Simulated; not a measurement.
**Ga$_{2}$AsP: opening a crack plane**

Ga$_{2}$AsP, R3m, a = 3.922 Å, c = 19.226 Å. The structure is a Materials Project entry; whether it is the stable form wasn't checked. The program: PBEsol, PAW, 420 eV, Γ-centred 8×8×2 mesh on 12 atoms, Gaussian smearing 0.05 eV; no spin polarisation. One cut on (00-1) per cell of 12 atoms is opened rigidly by x, between planes of Ga and As that stand 2.45 Å apart; y is the energy per area (13.322 Å², 1 eV/Å² = 16.02 J/m²).

| x (Å) | y (J/m²) |
| --- | --- |
| 0.00 | 0.000 |
| 0.25 | ? |
| 0.50 | 0.586 |
| 0.75 | 1.017 |
| 1.00 | 1.415 |
| 1.50 | 2.030 |
| 2.00 | 2.402 |
| 3.00 | 2.716 |
| 4.50 | 2.793 |
| 6.00 | 2.809 |

Fit the universal binding curve y = W[1 − (1 + x/l) e^(−x/l)] to the other rows, give the peak stress, and predict the missing value.

Least squares gives W = 2.81 J/m² and l = 0.590 Å. The stress dy/dx peaks at x = l with W/(e l) = 17.5 GPa, for rigid faces. At x = 0.25: x/l = 0.424, y = 0.191 J/m². The run gave 0.195 J/m², so the fit is 0.004 J/m² too low, within the rms miss on the fitted rows (0.006 J/m²).

Cost: 12 runs of about 5.2 core-minutes in all, on Intel Xeon 6975P-C (Granite Rapids) (shared hosts).

The energy climbs steeply over the first couple of ångströms and is almost flat by 3.00 Å, as expected when short-range, directional covalent bonds are pulled apart. The 2.45 Å between the planes is about a normal Ga–As bond length, so the cut probably severs bonds standing upright on the plane, one per surface atom, rather than the denser set within a buckled double layer. The steepest resistance comes early, while the sp³ hybrids still overlap; beyond that, the overlap decays roughly exponentially, which is why a two-parameter curve works so well. The successful prediction at 0.25 Å is an interpolation and supports the curve's shape near equilibrium, not its long-range tail.

The cut leaves one face ending in Ga and the other in As, with unequally filled dangling bonds. W therefore belongs to the pair and can't be halved into a surface energy for each. Nor does it make this the preferred crack plane: zinc-blende III–V crystals usually cleave on nonpolar (110) planes, and no competing cut was computed here.
